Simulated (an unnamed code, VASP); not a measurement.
Given: the input of a run of VASP 6.6.1 on CaO2.

Contents of INCAR:

```
ALGO = Normal ; EDIFF = 1E-7
ENCUT = 520 ; GGA = PE
ISIF = 2 ; ISMEAR = -1
LASPH = True ; LCHARG = True
LELF = True ; LREAL = False
LVHAR = True ; LWAVE = False
NBANDS = 18 ; NELM = 100
PREC = Accurate ; SIGMA = 0.05
```

KPOINTS

```
k-points
0
Gamma
  11 11 11
```

File POSCAR:

```
CaO2
1.0
   -1.6401221511      1.6401221511      3.3575684600
    1.6401221511     -1.6401221511      3.3575684600
    1.6401221511      1.6401221511     -3.3575684600
Ca O
1 2
Direct
    0.5000000000      0.5000000000      0.0000000000
    0.1120490200      0.1120490200      0.0000000000
    0.8879509800      0.8879509800      0.0000000000
```

Potentials or basis: VASP PAW PBE potentials, release 64 (Ca_sv, O).

Launch:

```console
$ cat potpaw_PBE.64/Ca_sv/POTCAR potpaw_PBE.64/O/POTCAR > POTCAR
$ mpirun -np 1 vasp_std > vasp.out
```

**Question.** Translate it to the unnamed code. Potentials there: unnamed-code PAW.

**Answer.** As run (the cutoff follows the program's own potentials):

Contents of input.yaml:

```yaml
crystal:
  lattice:
    - [-1.6401221511, 1.6401221511, 3.35756846]
    - [1.6401221511, -1.6401221511, 3.35756846]
    - [1.6401221511, 1.6401221511, -3.35756846]
  atoms:
    - { symbol: Ca, position: [0.5, 0.5, 0.0] }
    - { symbol: O, position: [0.11204902, 0.11204902, 0.0] }
    - { symbol: O, position: [0.88795098, 0.88795098, 0.0] }
hamiltonian:
  xc: pbe
  pseudopotentials: { kind: paw }
kpoints:
  mp_grid: { grid: [11, 11, 11] }
scf:
  occupations: { method: fermi_dirac, width: 0.05 }
output:
  forces: true
  stress: true
  eigenvalues: true
```

Potentials or basis: unnamed-code PAW.

The run is started by

```bash
$ dft run input.yaml --threads 2 --pin off --max-ram 5120MiB --backend cpu --events-out ev --progress --plain --runs-dir out
```

Both were run:

|  | VASP | unnamed code | unnamed code less VASP |
| --- | --- | --- | --- |
| gap on the k mesh at the Fermi level (eV) | 2.90 | 2.93 | +0.033 |
| least direct gap on the mesh (eV) | 3.07 | 3.10 | +0.032 |
| pressure (GPa) | 3.4 | 2.6 | -0.81 |
| largest component of the traceless stress (GPa) | 0.95 | 0.62 | -0.334 |
| rms of the force components (eV/Å) | 0.055 | 0.034 | -0.0210 |

Atom by atom the forces differ by 0.088 eV/Å (rms over components).

Caveats: an odd mesh through Γ misses points on the zone boundary, where band edges often lie (VASP); odd divisions of the mesh miss points on the zone boundary, where band edges often lie, so the gap on the mesh can be too wide (unnamed code); the pressure holds a Pulay correction of +0.7 GPa for the finite cutoff (unnamed code). Expect the measured gap to be larger: semilocal functionals such as PBE lack the derivative discontinuity.

Run times:

|  | VASP | unnamed code |
| --- | --- | --- |
| wall time | not given | 1.9 s |
| run on | 1 core | 2 threads |
| processor | Intel Xeon Platinum 8488C (Sapphire Rapids) | Arm Neoverse V1 |
| launch command | `mpirun -np 1 vasp_std > vasp.out` | `dft run input.yaml --threads 2 --pin off --max-ram 5120MiB --backend cpu --events-out ev --progress --plain --runs-dir out` |

Each time is that of a single run on a host shared with other jobs, which can slow it. A time includes anything else that the run computed. The unnamed code was a development build.
